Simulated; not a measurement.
LaPd3, DFT, PBEsol, all-electron PAW with datasets made for the crystal, scalar-relativistic, run on 1 thread of Arm Neoverse V2 on a shared host.

The geometry is COD entry 1523422, unchecked; take it as a test cell. The listed cell was then made from it by scaling, straining or moving an atom.

Command: `dft run input.yaml --threads 1 --pin off --max-ram 4096MiB --backend cpu --events-out ev --progress --plain --runs-dir out`

```yaml
crystal:
  lattice:
    - [4.14344, 0.0, 0.0]
    - [0.0, 4.14344, 0.0]
    - [0.0, 0.0, 4.228]
  atoms:
    - { symbol: La, position: [0.0, 0.0, 0.0] }
    - { symbol: Pd, position: [0.0, 0.5, 0.5] }
    - { symbol: Pd, position: [0.5, 0.0, 0.5] }
    - { symbol: Pd, position: [0.5, 0.5, 0.0] }
kpoints:
  mp_grid: { grid: [9, 9, 9] }
scf:
  occupations: { method: fermi_dirac, width: 0.03 }
hamiltonian:
  xc: pbesol
  pseudopotentials: { kind: all_electron, datasets: crystal }
output:
  forces: true
  stress: true
  eigenvalues: true
  efg: { contact_densities: true }
```

Problem. How large is the problem that the program sets up?

Solution. 75 irreducible k-points, 747 plane waves at Γ, 36 bands.

Problem. Estimate the wall time and the peak memory.

Solution. 33 s of wall time for 11 SCF iterations, with a peak of 0.86 GiB. Times on shared machines scatter by tens of per cent.

Problem. And the same cell and mesh by frozen-core PAW, asked for forces, stress, eigenvalues, efg, write_density, write_potential, elf, on the same hardware?

Solution. 17 s, peak memory 0.52 GiB.
